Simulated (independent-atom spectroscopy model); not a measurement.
Simulated ion backscattering from a thin film (Rutherford cross sections with L'Ecuyer screening, mean atomic weights, no energy loss or resonances); ideal resolution, and atoms about as light as the ion give no peak. Conditions: 0.3 MeV ¹H ions, scattering angle 170°.

Task: Which composition gives this spectrum?

| energy (keV) | relative intensity |
| --- | --- |
| 233.6 | 44.5 |
| 271.5 | 69.6 |
| 277.8 | 100.0 |

In this model the signal per atom, relative to the largest, is 0.111 for the peak at 233.6, 0.696 for the peak at 271.5, 1.00 for the peak at 277.8.

A. CaCr₂O₄
B. Ca₂Cr₃O₈
C. Ca₃Cr₂O₇
D. CaCrO₄

Result: D. Assignments: 233.6 O, 271.5 Ca, 277.8 Cr. Intensity over signal per atom gives O 44.5/0.111 ≈ 400, Ca 69.6/0.696 ≈ 100, Cr 100.0/1.00 ≈ 100, in the ratio 4 : 1 : 1.
